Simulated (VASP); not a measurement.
## YSb: band structure with PBEsol

The system is YSb.

```
CELL_PARAMETERS angstrom
0.00000 3.05914 3.05914
3.05914 0.00000 3.05914
3.05914 3.05914 0.00000
ATOMIC_POSITIONS crystal
Y 0.50000 0.50000 0.50000
Sb 0.00000 0.00000 0.00000
```

```
Program                : VASP 6.6.1
Task                   : band structure
Functional             : PBEsol
Potentials or basis    : VASP PAW PBE potentials, release 64 (Y_sv, Sb)
Cutoff                 : 520 eV
k mesh                 : 10 × 10 × 10
Occupations            : methfessel-paxton, width 0.1 eV
Spin                   : no spin polarisation
Further INCAR settings : ALGO = Normal; EDIFF = 1e-06
```

```yaml
Pressure: 0.0 GPa
Band_gap_along_the_path: none (metal or under the smearing width)
```

Levels at the corners of the path, in eV from the Fermi level:
```csv
point,band 5,band 6,band 7,band 8,band 9,band 10,band 11,band 12
Γ,-10.06,0.75,0.75,0.75,1.00,1.00,1.00,1.67
X,-8.83,-3.01,-0.78,-0.78,-0.61,2.55,2.95,3.60
X,-8.83,-3.01,-0.78,-0.78,-0.61,2.55,2.95,3.60
W,-8.60,-2.53,-2.53,-2.35,2.31,2.31,2.80,3.60
W,-8.60,-2.53,-2.53,-2.35,2.31,2.31,2.80,3.60
K,-8.63,-2.81,-2.80,-1.41,0.96,3.14,3.59,3.62
K,-8.63,-2.81,-2.80,-1.41,0.96,3.14,3.59,3.62
Γ,-10.06,0.75,0.75,0.75,1.00,1.00,1.00,1.67
Γ,-10.06,0.75,0.75,0.75,1.00,1.00,1.00,1.67
L,-8.48,-4.39,-1.90,-1.90,2.90,2.90,3.17,3.33
L,-8.48,-4.39,-1.90,-1.90,2.90,2.90,3.17,3.33
U,-8.63,-2.81,-2.80,-1.41,0.96,3.14,3.59,3.62
U,-8.63,-2.81,-2.80,-1.41,0.96,3.14,3.59,3.62
W,-8.60,-2.53,-2.53,-2.35,2.31,2.31,2.80,3.60
W,-8.60,-2.53,-2.53,-2.35,2.31,2.31,2.80,3.60
L,-8.48,-4.39,-1.90,-1.90,2.90,2.90,3.17,3.33
L,-8.48,-4.39,-1.90,-1.90,2.90,2.90,3.17,3.33
K,-8.63,-2.81,-2.80,-1.41,0.96,3.14,3.59,3.62
U,-8.63,-2.81,-2.80,-1.41,0.96,3.14,3.59,3.62
X,-8.83,-3.01,-0.78,-0.78,-0.61,2.55,2.95,3.60
```

Wall time 19 s on 4 MPI ranks on Intel(R) Xeon(R) Platinum 8488C (Sapphire Rapids) (shared host), peak memory 0.21 GiB a rank.

Caveat: the PAW data sets were made with another functional, which shifts forces and pressure a little; spin-orbit coupling is left out, which moves the levels of the heavy elements.
